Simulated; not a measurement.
Runs of the program on WS2. The cell holds a slab with vacuum, 9 atoms: a = 3.183 Å, b = 3.183 Å, c = 28.532 Å, α = 90.00°, β = 90.00°, γ = 120.00°.

```tsv
task	level	cell	k mesh	cutoff (eV)	smearing	points for each segment of the path	gap on the mesh (eV)	relaxed volume (Å³/atom)	largest force (eV/Å)
relaxation of cell and atoms	RPBE+D4	relaxed	7 × 7 × 1	420	fermi-dirac 0.05 eV	-	1.11	(b)	-
single point	PBE	as given	10 × 10 × 1	420	gaussian 0.013 eV	-	1.47	-	0.27
single point	PBE	as given	10 × 10 × 1	420	gaussian 0.014 eV	-	1.47	-	0.27
band structure	r2SCAN	as given	10 × 10 × 1	500	fermi-dirac 0.05 eV	10	(a)	-	0.04
relaxation of cell and atoms	PBE	relaxed	7 × 7 × 1	420	fermi-dirac 0.05 eV	-	1.84	29.54	-
```

Alike in all rows: potentials or basis built-in PAW; no spin polarisation.

Estimate the missing entries.

(a) 1.59; (b) 25.23.

Caveats: spin-orbit coupling is left out, which moves the levels of the heavy elements; odd divisions of the mesh miss points on the zone boundary, where band edges often lie, so the gap on the mesh can be too wide (some runs); the plane-wave basis is chosen anew once the cell has moved, so the energies of steps on either side of that aren't comparable (some runs); the PAW data sets come from PBE, with cores solved anew for the run's functional, which leaves a small shift of forces and pressure (some runs); the k mesh misses the band edges, so the gap on the mesh is wider than the one along the path (some runs); without dispersion, layers of such crystals drift apart on relaxing, which shifts levels and gaps (some runs); volumes and pressures include the vacuum (some runs).

A k mesh can miss the band edges, and the runs leave out spin-orbit coupling on W.

Wall time of the runs with 9 atoms in the input: PBE single point (2 runs), 4.1 s each; RPBE+D4 cell relaxation, 20 s; PBE cell relaxation, 36 s; r2SCAN band structure, 1.7 min. They ran on 4 threads of Arm Neoverse V1. Launch command: `dft run input.yaml --threads 4 --pin off --max-ram 11264MiB --backend cpu --events-out ev --progress --plain --runs-dir out`. Each time covers all that its run computed. The hosts were shared with other jobs. The program was a development build.
